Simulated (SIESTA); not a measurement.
The system is CuCl.

```
Cu Cl
1.0
     3.91000    0.00000    0.00000
    -1.95500    3.38616    0.00000
     0.00000    0.00000    6.42000
Cu Cl
2 2
Direct
  0.66667 0.33333 0.50000
  0.33333 0.66667 0.00000
  0.66667 0.33333 0.88500
  0.33333 0.66667 0.38500
```

Base run:

| Property | Result |
| --- | --- |
| Program | SIESTA 5.4.2 |
| Functional | PBEsol |
| Potentials or basis | PseudoDojo 0.4 standard (PBEsol files) |
| Basis | DZP (energy shift 0.003 Ry; two zetas on semicore shells) |
| Grid cutoff | 800 Ry |
| Energy shift | 0.003 Ry |
| k mesh | 8 × 8 × 4 |
| Occupations | fermi-dirac, width 0.05 eV |
| Spin | no spin polarisation |

Its results: band gap on the k mesh 0.75 eV, direct; pressure -5.2 GPa; largest force 0.074 eV/Å.

Problem. The run is repeated on the same cell with these changes: functional from PBEsol to LDA; potentials or basis from PseudoDojo 0.4 standard (PBEsol files) to PseudoDojo 0.4 standard (LDA files). What comes out?

Solution. Band gap on the k mesh 0.71 eV, direct; pressure -7.7 GPa; largest force 0.060 eV/Å.

Caveats: short orbitals over semicore shells can move pressures by several GPa; the basis of atomic orbitals isn't converged, which shifts pressures, moduli and gaps.

Wall times with 4 atoms in the input: LDA band structure, 39 s; PBEsol band structure, 42 s. They ran on one thread of Intel Xeon Platinum 8488C (Sapphire Rapids). Launch command of the longer: `siesta < CuCl.fdf > CuCl.out 2>&1`. Each time covers all that its run computed. The hosts were shared, so the times are rough.
